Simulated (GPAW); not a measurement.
Input of a GPAW 26.7.0 run:

Contents of run.py:

```python
from ase.dft.bandgap import bandgap
from ase.io import read, write
from ase.units import Bohr, GPa
from gpaw import GPAW, PW, setup_paths
from gpaw.elf import elf_from_dft_calculation

setup_paths.insert(0, '.')

atoms = read('YB2.xyz')

calc = GPAW(mode=PW(800),
            xc='PBEsol',
            kpts={'size': (9, 9, 7), 'gamma': True},
            occupations={'name': 'fermi-dirac', 'width': 0.1},
            setups={'Y': ':d,4.0'},
            nbands=20,
            convergence={'density': 1e-05, 'energy': 1e-05},
            maxiter=150,
            txt='gpaw.txt')
atoms.calc = calc
energy = atoms.get_potential_energy()
forces = atoms.get_forces()
stress = atoms.get_stress()
calc.write('gs.gpw')
write('result.traj', atoms)
print(f'Energy: {energy:.6f} eV')
print('Forces (eV/A):')
print(forces.round(4))
print('Stress (GPa):', (stress / GPa).round(3))
print('Fermi level:', round(calc.get_fermi_level(), 4), 'eV')
print(f'Gap: {bandgap(calc)[0]:.4f} eV, direct: {bandgap(calc, direct=True)[0]:.4f} eV')

# fields on the real-space grid
write('density.cube', atoms, data=calc.get_pseudo_density() * Bohr**3)
write('potential.cube', atoms, data=calc.get_electrostatic_potential())
write('elf.cube', atoms, data=elf_from_dft_calculation(calc).data)
```

The input YB2.xyz:

```xyz
3
Lattice="3.3042000000 0.0000000000 0.0000000000 -1.6521000000 2.8615211392 0.0000000000 0.0000000000 0.0000000000 3.8465000000" Properties=species:S:1:pos:R:3 pbc="T T T"
Y      0.0000000000      0.0000000000      0.0000000000
B      1.6521000002      0.9538403796      1.9232500000
B     -0.0000000002      1.9076807596      1.9232500000
```

Potentials or basis: PAW data sets generated in the run's folder for this functional, pw.

Run with:

```console
$ gpaw-setup -f PBEsol B Y
$ OMP_NUM_THREADS=1 python run.py
```

Task: Estimate the band gap on the k mesh.

Result: None (metal or under the smearing width).

Task: Estimate the pressure.

Result: 4.7 GPa.

Caveat: U without spin polarisation on a metal has little footing; the U is typed as a test and isn't derived for this compound.

Timing: the PBEsol+U single point behind this (3 atoms in its input) took 23 s of wall time on one thread of Intel Xeon 6975P-C (Granite Rapids). The host was shared, so the time is rough.
